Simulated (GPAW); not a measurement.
The system is CdS (Greenockite).

```xyz
4
Lattice="4.1500 0.0000 0.0000 -2.0750 3.5940 0.0000 0.0000 0.0000 6.7370" Properties=species:S:1:pos:R:3 pbc="T T T"
Cd    2.0750    1.1980    3.3685
Cd    0.0000    2.3960    0.0000
S     2.0750    1.1980    5.8949
S     0.0000    2.3960    2.5264
```

```yaml
Program: GPAW 26.7.0
Task: relaxation of cell and atoms
Functional: mBEEF
Potentials_or_basis: GPAW PAW data sets (gpaw-data 1.2.1)
Cutoff: 600 eV
Basis: pw
k_mesh: 5 × 5 × 3
Occupations: fermi-dirac, width 0.05 eV
Spin: no spin polarisation
```

At the start: pressure 1.5 GPa; volume 25.12 Å³/atom.

Problem. Where does the relaxation end?

Solution. Over 7 steps the energy falls by 3.2 meV/atom and the volume is 25.75 Å³/atom (+2.5 %); space group P6_3mc (No. 186, to 0.05 Å).

Step by step:
| step | energy change (eV) | largest force (eV/Å) | pressure (GPa) | volume (Å³) |
| --- | --- | --- | --- | --- |
| 1 | 0.0000 | 0.0669 | 1.45 | 100.48 |
| 2 | -0.0025 | 0.0549 | 1.30 | 100.73 |
| 3 | -0.0124 | 0.0233 | 0.15 | 102.71 |
| 4 | -0.0125 | 0.0236 | 0.07 | 102.86 |
| 5 | -0.0126 | 0.0180 | 0.00 | 102.98 |
| 6 | -0.0127 | 0.0077 | -0.03 | 103.03 |
| 7 | -0.0127 | 0.0012 | -0.01 | 103.01 |

Final structure:
```yaml
crystal:
  lattice:
    - [4.18182, 0.00000, 0.00000]
    - [-2.09091, 3.62156, 0.00000]
    - [0.00000, 0.00000, 6.80163]
  atoms:
    - { symbol: Cd, position: [0.66667, 0.33333, 0.49911] }
    - { symbol: Cd, position: [0.33333, 0.66667, 0.99911] }
    - { symbol: S, position: [0.66667, 0.33333, 0.87583] }
    - { symbol: S, position: [0.33333, 0.66667, 0.37583] }
```

Caveat: the real-space grid changes only in steps as the cell moves; the PAW data sets were made with another functional, which shifts forces and pressure a little.

The mBEEF cell relaxation behind this (4 atoms in its input) took 13 min (wall time) on one thread of Intel Xeon Platinum 8259CL (Skylake/Cascade Lake). The host was shared with other jobs.
